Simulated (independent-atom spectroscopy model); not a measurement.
Electron backscattering and penetration of RbNdS₂

Material: RbNdS₂, density 4.198 g/cm³ (from a cell in the Crystallography Open Database). Monte Carlo simulation with 6000 electron tracks, free-atom Dirac elastic cross sections and the Joy-Luo stopping power; no straggling, secondaries or channelling.

Beam tilt 70° from the normal.

```
beam (keV)  backscatter coefficient  mean exit energy / beam energy  depth holding 99 % of tracks (nm)  median deposition depth (nm)  radius holding 90 % of exits (nm)
        15                     0.62                            0.83                               1200                           300                                720
        20                     0.62                            0.83                               2000                           500                               1100
        50                     0.62                            0.84                               8900                          2400                               5000
```

Run: 1.9 s of CPU time on 1 thread of Intel(R) Xeon(R) Processor @ 2.60GHz (shared host), peak memory 0.87 GiB.
